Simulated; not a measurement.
Input and command of a plane-wave DFT calculation:

```yaml
crystal:
  lattice:
    - [4.1532170988, 0.0, 0.0]
    - [0.0, 4.1532170988, 0.0]
    - [0.0, 0.0, 5.6540791844]
  atoms:
    - { symbol: Na, position: [0.0, 0.0, 0.0] }
    - { symbol: Sb, position: [0.5, 0.5, 0.5] }
    - { symbol: Se, position: [0.0, 0.0, 0.5] }
    - { symbol: Se, position: [0.5, 0.5, 0.0] }
basis:
  ecutwfc: 500
kpoints:
  mp_grid: { grid: [10, 10, 8] }
  band_path:
    path:
      - [[0.0, 0.0, 0.0], [0.0, 0.5, 0.0], [0.5, 0.5, 0.0], [0.0, 0.0, 0.0], [0.0, 0.0, 0.5], [0.0, 0.5, 0.5], [0.5, 0.5, 0.5], [0.0, 0.0, 0.5]]
      - [[0.0, 0.5, 0.0], [0.0, 0.5, 0.5]]
      - [[0.5, 0.5, 0.0], [0.5, 0.5, 0.5]]
    npoints: 14
hamiltonian:
  xc: r2scan
scf:
  occupations: { method: gaussian, width: 0.1 }
  n_extra_bands: 10
output:
  forces: true
  stress: true
  eigenvalues: true
  populations: true
  dos: { projected: true, de: 0.02, nscf_kmesh: { grid: [15, 15, 12] } }
  bader: true
  write_density: true
  write_potential: true
  elf: true
  volumetric_format: npy
```

```bash
dft run input.yaml --threads 1 --pin off --max-ram 2560MiB --backend cpu --events-out ev --progress --plain --runs-dir out
```

Processor: Arm Neoverse V2, 1 thread, on a host shared with other jobs.

**Question.** How long does it run, and how much memory does it take?

**Answer.** About 2.5 min on 1 thread of Arm Neoverse V2, with other jobs on the host, peak memory 1 GiB. It solves 38 bands at 105 k points (the mesh reduced by the symmetry that the task leaves, which can be less than the crystal's) with about 2469 plane waves, in 7 SCF iterations.
